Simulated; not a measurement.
## CaNi2: single point with PBE

Crystal: CaNi2.

```xyz
6
Lattice="0.0000 3.5627 3.5627 3.5627 0.0000 3.5627 3.5627 3.5627 0.0000" Properties=species:S:1:pos:R:3 pbc="T T T"
Ni    2.6720    2.6720    0.8907
Ni    2.6720    0.8907    2.6720
Ni    0.8907    2.6720    2.6720
Ni    0.8907    0.8907    0.8907
Ca    5.3440    5.3440    5.3440
Ca    3.5627    3.5627    3.5627
```

The cell is a database's computed one.

```json
{
 "Program": "unnamed code",
 "Task": "single point",
 "Functional": "PBE",
 "Potentials or basis": "built-in PAW",
 "Cutoff": "420 eV (not typed: the program's choice for these potentials)",
 "k mesh": "7 × 7 × 7",
 "Occupations": "fermi-dirac, width 0.05 eV",
 "Spin": "collinear spin, antiferromagnetic start",
 "Starting moments": "[1.0, -1.0, 1.0, -1.0, 0.0, 0.0] μB"
}
```

| Item | Value |
| --- | --- |
| Pressure | 3.0 GPa |
| Band gap on the k mesh | none (metal or under the smearing width) |
| Net moment | 0.00 μB per cell |
| Absolute moment | 0.00 μB per cell |

Levels at points of the mesh, in eV from the Fermi level:
Spin up:
```tsv
k point	band 43	band 44	band 45	band 46	band 47	band 48	band 49	band 50
(0.00, 0.00, 0.00)	0.15	0.15	0.15	0.48	0.48	0.60	0.60	0.60
```
Spin down:
```
           k point  band 42  band 43  band 44  band 45  band 46  band 47  band 48  band 49  band 50  band 51
(0.00, 0.00, 0.00)    -0.71     0.15     0.15     0.15     0.48     0.48     0.60     0.60     0.60     0.85
```

Run time: 99 s on 2 threads of Arm Neoverse V2, with other jobs on the host, peak memory 0.94 GiB.

Caveat: the starting moments weren't kept.
